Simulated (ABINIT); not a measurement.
Runs of ABINIT 10.8.3 (patched build) on TlBr. Symmetry: Pm-3m, No. 221, cubic system. The conventional cell has a = 3.980 Å, b = 3.980 Å, c = 3.980 Å, α = 90.00°, β = 90.00°, γ = 90.00°. Tl (site symmetry m-3m) has 8 Br at 3.45 Å as nearest neighbours. Around Br (site symmetry m-3m) lie 8 Tl at 3.45 Å. 

| level | potentials or basis | spin | cutoff (eV) | fine-grid cutoff | gap on the mesh (eV) |
| --- | --- | --- | --- | --- | --- |
| AM05 | JTH PAW PBE v2.0 | off | 463 | 925.187 eV | (b) |
| PBEsol | JTH PAW PBE v2.0 | off | 463 | 925.187 eV | 2.19 |
| RPBE | JTH PAW PBE v2.0 | SOC, no magnetisation | 463 | 925.187 eV | (a) |
| r2SCAN | JTH PAW LDA v2.0 | off | 544 | 1088.46 eV | 2.72 |
| revPBE | JTH PAW PBE v2.0 | off | 463 | 925.187 eV | 2.39 |

Alike in all rows: task band structure; cell as given; k mesh 7 × 7 × 7; smearing fermi-dirac 0.05 eV.

Question: Estimate the missing entries.

Answer: (a) 1.98; (b) 2.27.

Caveats: an odd mesh through Γ misses points on the zone boundary, where band edges often lie; spin-orbit coupling is left out, which as a rule narrows the gap of such compounds by several tenths of an eV (some runs).

A k mesh can miss the band edges, and rows without SOC leave out spin-orbit coupling on Br, Tl.

Runs at the PBE level aren't shown here.

Wall time of the runs with 2 atoms in the input: AM05 band structure, 32 s; revPBE band structure, 35 s; PBEsol band structure, 46 s; r2SCAN band structure, 2.6 min; RPBE band structure with spin-orbit coupling, 3 min. They ran on one thread of Arm Neoverse V1 or Arm Neoverse V2. Launch command: `abinit run.abi > log 2>&1`. Each time covers all that its run computed. The hosts were shared with other jobs.
